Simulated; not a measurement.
Input and command of a calculation (plane waves; scalar-relativistic PAW potentials unless the input names others):

```yaml
crystal:
  lattice:
    - [0.0, 3.3184426871, 3.3184426871]
    - [3.3184426871, 0.0, 3.3184426871]
    - [3.3184426871, 3.3184426871, 0.0]
  atoms:
    - { symbol: Rb, position: [0.0, 0.0, 0.0] }
    - { symbol: Cl, position: [0.5, 0.5, 0.5] }
basis:
  ecutwfc: 420
kpoints:
  mp_grid: { grid: [6, 6, 6] }
hamiltonian:
  xc: pbe
scf:
  max_iter: 60
output:
  forces: true
  eigenvalues: true
  stress: true
relax:
  adjacent_minimum: "off"
  f_tol: 0.005
  max_steps: 80
  cell: { stress_tol: 0.05 }
```

```bash
dft run input.yaml --threads 2 --pin off --max-ram 5120MiB --backend cpu --events-out ev --progress --plain --runs-dir out
```

Task: Will this input run?

Result: The program refuses it, because of no occupation method (scf.occupations: {"method": "gaussian", "width": 0.02} → not typed). With the sound run's settings it is accepted.

Abridged log:
```
Error: YAML parse error: `scf.occupations.method` is required: fixed only where the cell keeps a band gap throughout the run, explicit beside scf.occupations.values (under evaluate: without them), else a smearing such as fermi_dirac (scf.occupations.width is optional; its entry in the input reference gives the default)
```